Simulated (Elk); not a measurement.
Write the native input for Elk 11.2.3 (patched build) that does the following.

```yaml
Task: bands dos
Functional: PBE
Potentials_or_basis: APW+lo
rgkmax: 8
k_mesh: 8 × 8 × 6
Occupations: fermi-dirac, width 0.05 eV
Spin: no spin polarisation
Band_path: G-M-K-G-A-L-H-A
tasks: "[0, 21, 10]"
Muffin-tin_radii: Hf 2.43, B 1.56 bohr
gmaxvr: 14
lmaxapw: 10
lmaxo: 10
nrmtscf: 1.5
nempty: 8
epspot: 1e-06
epsengy: 1e-05
maxscl: 120
wplot: 200,100,1,m0.6,0.5
```

Crystal: HfB2.

```
CELL_PARAMETERS angstrom
3.14000 0.00000 0.00000
-1.57000 2.71932 0.00000
0.00000 0.00000 3.48000
ATOMIC_POSITIONS crystal
Hf 0.00000 0.00000 0.00000
B 0.66667 0.33333 0.50000
B 0.33333 0.66667 0.50000
```

These files were run (other wordings do the same):

elk.in

```
tasks
  0
  21
  10

xctype
  20

rgkmax
  8.0

gmaxvr
  14.0

lmaxapw
  10

lmaxo
  10

nrmtscf
  1.5

nempty
  8

epspot
  1e-06

epsengy
  1e-05

maxscl
  120

stype
  3

swidth
  0.001837466

wplot
  200 100 1
  -0.6 0.5

plot1d
  8 80
  0.0 0.0 0.0
  0.5 0.0 0.0
  0.3333333333 0.3333333333 0.0
  0.0 0.0 0.0
  0.0 0.0 0.5
  0.5 0.0 0.5
  0.3333333333 0.3333333333 0.5
  0.0 0.0 0.5

sppath
  './'

avec
  5.93374003132 0.00000000000 0.00000000000
  -2.96687001566 5.13876960661 0.00000000000
  0.00000000000 0.00000000000 6.57624691370

atoms
  2
  'Hf.in'
  1
  0.0000000000 0.0000000000 0.0000000000   0.000 0.000 0.000
  'B.in'
  2
  0.6666666667 0.3333333333 0.5000000000   0.000 0.000 0.000
  0.3333333333 0.6666666667 0.5000000000   0.000 0.000 0.000

ngridk
  8 8 6
```

Hf.in

```
 'Hf'                                       : spsymb
 'hafnium'                                  : spname
  -72.0000                                  : spzn
   325367.3659                              : spmass
  0.235702E-06    2.4300    52.7922    700    : rminsp, rmt, rmaxsp, nrmt
  21                                        : nstsp
   1   0   1   2.00000  T                   : nsp, lsp, ksp, occsp, spcore
   2   0   1   2.00000  T
   2   1   1   2.00000  T
   2   1   2   4.00000  T
   3   0   1   2.00000  T
   3   1   1   2.00000  T
   3   1   2   4.00000  T
   3   2   2   4.00000  T
   3   2   3   6.00000  T
   4   0   1   2.00000  T
   4   1   1   2.00000  T
   4   1   2   4.00000  T
   4   2   2   4.00000  T
   4   2   3   6.00000  T
   4   3   3   6.00000  F
   4   3   4   8.00000  F
   5   0   1   2.00000  F
   5   1   1   2.00000  F
   5   1   2   4.00000  F
   5   2   2   2.00000  F
   6   0   1   2.00000  F
   1                                        : apword
    0.1500   0  F                           : apwe0, apwdm, apwve
   0                                        : nlx
   7                                        : nlorb
   0   2                                    : lorbl, lorbord
    0.1500   0  F                           : lorbe0, lorbdm, lorbve
    0.1500   1  F
   1   2                                    : lorbl, lorbord
    0.1500   0  F                           : lorbe0, lorbdm, lorbve
    0.1500   1  F
   2   2                                    : lorbl, lorbord
    0.1500   0  F                           : lorbe0, lorbdm, lorbve
    0.1500   1  F
   3   2                                    : lorbl, lorbord
    0.1500   0  F                           : lorbe0, lorbdm, lorbve
    0.1500   1  F
   3   2                                    : lorbl, lorbord
    0.1500   0  F                           : lorbe0, lorbdm, lorbve
   -0.5852   0  T
   0   2                                    : lorbl, lorbord
    0.1500   0  F                           : lorbe0, lorbdm, lorbve
   -2.4529   0  T
   1   2                                    : lorbl, lorbord
    0.1500   0  F                           : lorbe0, lorbdm, lorbve
   -1.2221   0  T
```

B.in

```
 'B'                                        : spsymb
 'boron'                                    : spname
  -5.00000                                  : spzn
   19707.24742                              : spmass
  0.894427E-06    1.5600    45.4840    300    : rminsp, rmt, rmaxsp, nrmt
   3                                        : nstsp
   1   0   1   2.00000  T                   : nsp, lsp, ksp, occsp, spcore
   2   0   1   2.00000  F
   2   1   1   1.00000  F
   1                                        : apword
    0.1500   0  F                           : apwe0, apwdm, apwve
   0                                        : nlx
   2                                        : nlorb
   0   2                                    : lorbl, lorbord
    0.1500   0  F                           : lorbe0, lorbdm, lorbve
    0.1500   1  F
   1   2                                    : lorbl, lorbord
    0.1500   0  F                           : lorbe0, lorbdm, lorbve
    0.1500   1  F
```

Potentials or basis: APW+lo.

The run is started by

```sh
$ OMP_NUM_THREADS=4 elk
```

Results of the run:

```
Band gap along the path              : none (metal or under the smearing width)
Density of states at the Fermi level : 0.26 states/eV per cell
```

Caveat: this basis is too plain for energies of distortion; spin-orbit coupling is left out, which moves the levels of the heavy elements; some core charge leaks from the spheres.

Run time: 48 s on 4 threads of Arm Neoverse N1, on a shared host, peak memory 0.28 GiB.
